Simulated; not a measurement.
## LDA, PBE, PBEsol and r²SCAN on NaF

```yaml
crystal:
  lattice:
    - [0.00000, 2.32330, 2.32330]
    - [2.32330, 0.00000, 2.32330]
    - [2.32330, 2.32330, 0.00000]
  atoms:
    - { symbol: Na, position: [0.00000, 0.00000, 0.00000] }
    - { symbol: F, position: [0.50000, 0.50000, 0.50000] }
```

Atoms are numbered in the order listed.

The structure is an experimental refinement, used without relaxation.

One fixed cell is solved with several functionals by frozen-core PAW, scalar-relativistically. A positive pressure means that the functional wants a larger cell.

The PAW files were made with PBE; their cores are remade for each functional.

Sampling and basis: a Γ-centred 10×10×10 k mesh, Fermi–Dirac smearing of 0.02 eV, cutoff 420 eV, no spin polarisation.

Cutoffs: PBE 420 eV, LDA 420 eV, PBEsol 420 eV, r²SCAN 500 eV.

```json
{"setting": "PBE", "P (GPa)": "1.70", "gap over the k mesh and a high-symmetry path (eV)": "6.27", "lowest level at Γ above −25 eV, from the valence-band top or, without a gap, the Fermi level (eV)": "-19.15"}
{"setting": "LDA", "P (GPa)": "-4.64", "gap over the k mesh and a high-symmetry path (eV)": "5.93", "lowest level at Γ above −25 eV, from the valence-band top or, without a gap, the Fermi level (eV)": "-18.80"}
{"setting": "PBEsol", "P (GPa)": "-0.54", "gap over the k mesh and a high-symmetry path (eV)": "6.14", "lowest level at Γ above −25 eV, from the valence-band top or, without a gap, the Fermi level (eV)": "-19.03"}
{"setting": "r²SCAN", "P (GPa)": "-1.70", "gap over the k mesh and a high-symmetry path (eV)": "7.09", "lowest level at Γ above −25 eV, from the valence-band top or, without a gap, the Fermi level (eV)": "-20.28"}
```

Cost: 4 timed runs behind this (inputs of 2 atoms) took 1.8 to 11 s of wall time each, on one thread (processor not recorded). Launch command of the longest: `dft run input.yaml --threads 1 --pin off --max-ram 2048MiB --backend cpu --events-out ev --progress --plain --runs-dir out`. The program was a development build.
